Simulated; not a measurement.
# LiGaO$_{2}$: computed properties

Theory: DFT r2SCAN, scalar-relativistic, plane waves, PAW.

Plane waves to 500 eV, a k mesh through Γ of 9×9×9 on the computed 4-atom cell and Gaussian smearing (0.02 eV); no spin polarisation.

The structure is relaxed at this level of theory with its symmetry kept. Whether it is the stable form of this composition wasn't checked.

```cif
data_structure
_symmetry_space_group_name_H-M 'R-3m:H'
_symmetry_Int_Tables_number 166
_cell_length_a 2.9078
_cell_length_b 2.9078
_cell_length_c 14.4088
_cell_angle_alpha 90.000
_cell_angle_beta 90.000
_cell_angle_gamma 120.000
_cell_volume 105.51
loop_
_atom_site_label
_atom_site_type_symbol
_atom_site_symmetry_multiplicity
_atom_site_Wyckoff_symbol
_atom_site_fract_x
_atom_site_fract_y
_atom_site_fract_z
_atom_site_occupancy
Li1 Li 3 a 0.00000 0.00000 0.00000 1
Ga1 Ga 3 b 0.66667 0.33333 0.83333 1
O1 O 6 c 0.33333 0.66667 0.90814 1
```

- Space group: R-3m (No. 166)
- Volume per atom: 8.79 Å³
- Formation energy from the elements' standard states (uncorrected): -2.179 eV/atom
- Generalised Kohn–Sham band gap: 4.88 eV, indirect from (0.000, 0.177, -0.177) to Γ
- Löwdin character of the top 1 eV of the valence band: O 2p 95 %
- Löwdin character of the lowest 1 eV of the conduction band: O 2s 31 %, Ga 4s 26 %, Li 2s 21 %, O 2p 17 %
- Electron masses at the edge by Cartesian direction of the standard setting (m_e; degenerate bands sorted by energy; no spin-orbit coupling): x: 0.37; y: 0.37; z: 0.56
- Hole masses at the edge by Cartesian direction of the standard setting (m_e; degenerate bands sorted by energy; no spin-orbit coupling): x: 2.1; y: 2.4; z: 0.97
- Bulk modulus: 135 GPa
- Its pressure derivative: 4.4
- Bader charges (e): Li (1 in the cell) 0.90, Ga (1 in the cell) 1.96, O (2 in the cell) -1.43

Cost: 8 runs of about 3.4 core-minutes in all, on Arm Neoverse V2 (shared hosts).